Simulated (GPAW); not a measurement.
# ZrS2 (P-3m1) in GPAW: a series of runs

One crystal, ZrS2, is run at these levels: PBE; tasks: single point.

All numbers are computed with GPAW 26.7.0; they aren't measurements. Logs are shortened: lines on timing, memory, paths and dates and some standing lists are left out, and cuts for length are marked. The log counts tension as positive stress, the text compression.

### 1 Starting point

Symmetry: P-3m1, No. 164, trigonal system. The conventional cell has a = 3.691 Å, b = 3.691 Å, c = 6.041 Å, α = 90.00°, β = 90.00°, γ = 120.00°. Zr (site symmetry -3m) has 6 S at 2.57 Å as nearest neighbours. S (site symmetry 3m) is surrounded by 3 Zr at 2.57 Å.

The cell is a database's computed one.

### 2 Single point, PBE

Contents of run.py:

```python
from ase.dft.bandgap import bandgap
from ase.io import read, write
from ase.units import GPa
from gpaw import GPAW, PW

atoms = read('POSCAR')

calc = GPAW(mode=PW(600),
            xc='PBE',
            kpts={'size': (8, 8, 5), 'gamma': True},
            occupations={'name': 'methfessel-paxton', 'order': 0, 'width': 0.024},
            nbands=24,
            convergence={'density': 1e-05, 'energy': 1e-05},
            maxiter=150,
            txt='gpaw.txt')
atoms.calc = calc
energy = atoms.get_potential_energy()
forces = atoms.get_forces()
stress = atoms.get_stress()
calc.write('gs.gpw')
write('result.traj', atoms)
print(f'Energy: {energy:.6f} eV')
print('Forces (eV/A):')
print(forces.round(4))
print('Stress (GPa):', (stress / GPa).round(3))
print('Fermi level:', round(calc.get_fermi_level(), 4), 'eV')
print(f'Gap: {bandgap(calc)[0]:.4f} eV, direct: {bandgap(calc, direct=True)[0]:.4f} eV')
```

Contents of POSCAR:

```
ZrS2
1.0
    3.6913825498      0.0000000000      0.0000000000
   -1.8456912749      3.1968310632      0.0000000000
    0.0000000000      0.0000000000      6.0410770100
Zr S
1 2
Direct
    0.0000000000      0.0000000000      0.0000000000
    0.3333333333      0.6666666667      0.2379099700
    0.6666666667      0.3333333333      0.7620900300
```

Potentials or basis: GPAW PAW data sets (gpaw-data 1.2.1), pw.

Started as:

```sh
$ OMP_NUM_THREADS=1 python run.py
```

gpaw.txt:

```text
__  _  _
 | _ |_)|_||  |
 |__||  | ||/\| - 26.7.0

Input parameters:
  mode=PW(ecut=600.0),
  convergence={'density': 1e-05, 'energy': 1e-05},
  kpts=MonkhorstPack(size=(8, 8, 5), gamma=True),
  maxiter=150,
  nbands=24,
  occupations=Occupations(name='methfessel-paxton', order=0, width=0.024),
  xc=XC(name='PBE')

Diagonalizing LCAO Hamiltonian
Converting LCAO to pw mode

            S

        S

       Zr

Atoms  # Å, Bohr magnetons
|   | symbol |         x |        y |        z |    initial magnetic moments |
|---|--------|-----------|----------|----------|-----------------------------|
| 0 |     Zr |  0.000000 | 0.000000 | 0.000000 | ( 0.0000,  0.0000,  0.0000) |
| 1 |      S | -0.000000 | 2.131221 | 1.437232 | ( 0.0000,  0.0000,  0.0000) |
| 2 |      S |  1.845691 | 1.065610 | 4.603845 | ( 0.0000,  0.0000,  0.0000) |

Unit cell  # Å
| periodic |         x |        y |        z |  lengths |     angles |
|----------|-----------|----------|----------|----------|------------|
|      yes |  3.691383 | 0.000000 | 0.000000 | 3.691383 |  90.000000 |
|      yes | -1.845691 | 3.196831 | 0.000000 | 3.691383 |  90.000000 |
|      yes |  0.000000 | 0.000000 | 6.041077 | 6.041077 | 120.000000 |

Number of symmetries: 12
Symmetry operations  # r_c * U_cc + t_c -> r_c
|    | kind |            matrix            |
|----|------|------------------------------|
|  0 |  σ   |  1, 1, 0,  0,-1, 0,  0, 0, 1 |
|  1 |  S6  |  1, 1, 0, -1, 0, 0,  0, 0,-1 |
|  2 |  E   |  1, 0, 0,  0, 1, 0,  0, 0, 1 |
|  3 |  C2  |  1, 0, 0, -1,-1, 0,  0, 0,-1 |
|  4 |  C2  |  0, 1, 0,  1, 0, 0,  0, 0,-1 |
|  5 |  C3  |  0, 1, 0, -1,-1, 0,  0, 0, 1 |
|  6 |  S6  |  0,-1, 0,  1, 1, 0,  0, 0,-1 |
|  7 |  σ   |  0,-1, 0, -1, 0, 0,  0, 0, 1 |
|  8 |  σ   | -1, 0, 0,  1, 1, 0,  0, 0, 1 |
|  9 |  i   | -1, 0, 0,  0,-1, 0,  0, 0,-1 |
| 10 |  C3  | -1,-1, 0,  1, 0, 0,  0, 0, 1 |
| 11 |  C2  | -1,-1, 0,  0, 1, 0,  0, 0,-1 |

BZ-sampling:
  Number of BZ points: 320
  Number of IBZ points: 40

  Monkhorst-Pack size: [8, 8, 5]
  Monkhorst-Pack shift: [0.0625, 0.0625, 0.0]

K-points  # in reciprocal-cell coordinates
|     |                                coordinates |     weight |
|-----|--------------------------------------------|------------|
|   0 | (  0.00000000,   0.00000000,   0.00000000) | 0.00312500 |
|   1 | (  0.00000000,   0.00000000,   0.20000000) | 0.00625000 |
|   2 | (  0.00000000,   0.00000000,   0.40000000) | 0.00625000 |
|   3 | (  0.12500000,   0.00000000,  -0.40000000) | 0.01875000 |
|   4 | (  0.12500000,   0.00000000,  -0.20000000) | 0.01875000 |
|   5 | (  0.12500000,   0.00000000,   0.00000000) | 0.01875000 |
|   6 | (  0.12500000,   0.00000000,   0.20000000) | 0.01875000 |
|   7 | (  0.12500000,   0.00000000,   0.40000000) | 0.01875000 |
|   8 | (  0.25000000,  -0.12500000,   0.00000000) | 0.01875000 |
|   9 | (  0.25000000,  -0.12500000,   0.20000000) | 0.03750000 |
| ... |                                            |            |
|  39 | (  0.50000000,   0.50000000,   0.40000000) | 0.01875000 |

Plane wave coefficients: 2430
Cutoff: 600.0 eV

Spin-components: 1 (collinear spins)
Bands:           24
Projectors:      16
Spin-degeneracy: 2
Datatype:        complex128

Parallelization:
  kpt:    1
  domain: 1
  band:   1

Density:
  Valence electrons: 24.0
  Components: 1
  Grid points: [21 21 35]
  Charge: 0.0  # |e|

Potential:
  Grid points: [21 21 35]

species:
  Zr:
    name:    Zirconium
    Z:       40.0
    valence: 12
    core:    28
    charge:  0.0  # [|e|]
    compensation charges:
      type: gauss
      rc: 0.40  # [Å]
      lmax: 2
    cutoffs:
      filter: 2.39  # [Å]
      core: 1.59  # [Å]
    projectors
    | kind |    occ | energy [eV] | rcut [Å] |
    |------|--------|-------------|----------|
    |   4s |  2.000 |     -54.478 |    1.323 |
    |   5s |  2.000 |      -4.438 |    1.323 |
    |   4p |  6.000 |     -32.467 |    1.334 |
    |   5p |  0.000 |      -1.470 |    1.334 |
    |   4d |  2.000 |      -3.600 |    1.244 |
    |    d |        |      23.611 |    1.244 |

    Using partial waves for Zr as LCAO basis

  S:
    name:    Sulfur
    Z:       16.0
    valence: 6
    core:    10
    charge:  0.0  # [|e|]
    compensation charges:
      type: gauss
      rc: 0.24  # [Å]
      lmax: 2
    cutoffs:
      filter: 1.77  # [Å]
      core: 1.66  # [Å]
    projectors
    | kind |    occ | energy [eV] | rcut [Å] |
    |------|--------|-------------|----------|
    |   3s |  2.000 |     -17.254 |    0.974 |
    |   3p |  4.000 |      -7.008 |    0.979 |
    |    s |        |       9.957 |    0.974 |
    |    p |        |      20.203 |    0.979 |
    |    d |        |       0.000 |    0.900 |

    Using partial waves for S as LCAO basis

Reference energy: -119608.811030  # eV

eigensolver:
  PPCG
  Converge bands: occupied
  niter=2

density mixing:
  MSR1-Mixer
  Pratt-step length: 0.05
  Maximum mixing coefficient: 0.75
  Old densities: 10
  SVD Regularization: 0.005
  Good broyden scale: 1.0
  Trust region scale: 1.0
  Backstep threshold: 4.0
  History deletion threshold: 6.0
  Fourier metric: weight=20.0, sigma=0.015

occupation numbers:
  Methfessel-Paxton:
    width: 0.0240  # eV
    order: 0

poisson solver:
  ecut: 4800.0  # eV

xc functional:
  name: PBE with 2 nearest neighbor stencil

convergence criteria:
- Maximum integral of absolute [dens]ity change: 1e-05 electrons / valence electron
- Maximum [total energy] change in last 3 cyles: 1e-05 eV / valence electron
- Maximum integral of absolute [eigenst]ate change: 4e-08 eV^2 / valence electron
maximum number of iterations: 150

SCF iterations
|iter     | |      energy | eigst |  dens |
|---------|-|-------------|-------|-------|
|iter:   1| |  -21.065496 | +0.18 |       |
|iter:   2| |  -20.891928 | -1.48 | -1.02 |
|iter:   3| |  -20.321808 | -1.14 | -1.07 |
|iter:   4| |  -20.313126 | -2.17 | -1.55 |
|iter:   5| |  -20.308513 | -2.86 | -1.81 |
|iter:   6| |  -20.307387 | -3.34 | -2.02 |
|iter:   7| |  -20.307401 | -4.90 | -3.26 |
|iter:   8| |  -20.307404c| -6.21 | -3.66 |
|iter:   9| |  -20.307404c| -7.66c| -4.67 |
|iter:  10| |  -20.307404c| -8.40c| -5.34c|

Converged in 10 steps
Energy contributions relative to reference atoms: (reference = -119608.811030)

Energy contributions:
  Kinetic:          17.342702
  Coulomb:         -21.122265
  Zero:              0.479616
  External:          0.000000
  Xc:              -17.007457
  Entropy:          -0.000000
  Spinorbit:         0.000000
  ----------------------------
  Free energy:     -20.307404
  Extrapolated:    -20.307404

dipole moment: (-6.737529, -11.669743, -22.052405)  # |e|*Ang

Fermi level: 5.181
Eigenvalues  # (at kpt = [0.000, 0.000, 0.000])
| band index |      eig [eV] | occ [0-2] |
|------------|---------------|-----------|
|          0 |       -44.448 |     2.000 |
|        ... |               |           |
|          4 |        -8.028 |     2.000 |
|          5 |        -6.636 |     2.000 |
|          6 |         0.353 |     2.000 |
|          7 |         1.785 |     2.000 |
|          8 |         1.785 |     2.000 |
|          9 |         4.456 |     2.000 |
|         10 |         4.456 |     2.000 |
|         11 |         4.498 |     2.000 |
|         12 |         6.133 |     0.000 |
|         13 |         6.133 |     0.000 |
|         14 |         6.975 |     0.000 |
|         15 |         9.546 |     0.000 |
|         16 |         9.546 |     0.000 |
|         17 |        10.313 |     0.000 |
|         18 |        10.444 |     0.000 |
|         19 |        14.111 |     0.000 |
|        ... |               |           |
|         23 |        18.440 |     0.000 |

Gap: 1.054 eV
Transition (v -> c):
  (s=0, k=5, n=11, [0.12, 0.00, 0.00]) -> (s=0, k=39, n=12, [0.50, 0.50, 0.40])
Direct/indirect transitions are different
Direct gap: 1.635 eV
Transition at: (s=0, k=0, n=11, [0.00, 0.00, 0.00])

Forces  # eV/Ang
|        x |        y |        z |
|----------|----------|----------|
| -0.00000 |  0.00000 |  0.00000 |  # Zr   0
|  0.00000 | -0.00000 |  0.01584 |  # S    1
|  0.00000 |  0.00000 | -0.01584 |  # S    2

Stress tensor  # eV/Ang^3
|        x |        y |         z |
|----------|----------|-----------|
| 0.001213 | 0.000000 |  0.000000 |
| 0.000000 | 0.001213 |  0.000000 |
| 0.000000 | 0.000000 | -0.005718 |

# Writing to gs.gpw (mode='')
```

It took 42 s on 1 thread of Arm Neoverse V1, shared host; peak memory 0.2 GiB.

Results:

- Free energy: -20.3074 eV
- Pressure: 0.2 GPa
- Largest force: 0.016 eV/Å
- Band gap on the k mesh: 1.05 eV, indirect (least direct gap 1.63 eV)

Forces on the atoms (eV/Å):
```
Zr   0.000  0.000  0.000
S    0.000  0.000  0.016
S    0.000  0.000 -0.016
```

Stress tensor (GPa, compression positive):
```
-0.19  0.00  0.00
 0.00 -0.19  0.00
 0.00  0.00  0.92
```

Caveat: an odd mesh through Γ misses points on the zone boundary, where band edges often lie; this functional lacks dispersion, which binds the layers, so the pressure and a relaxed spacing across them are unreliable.

[end of part 1 of 2]
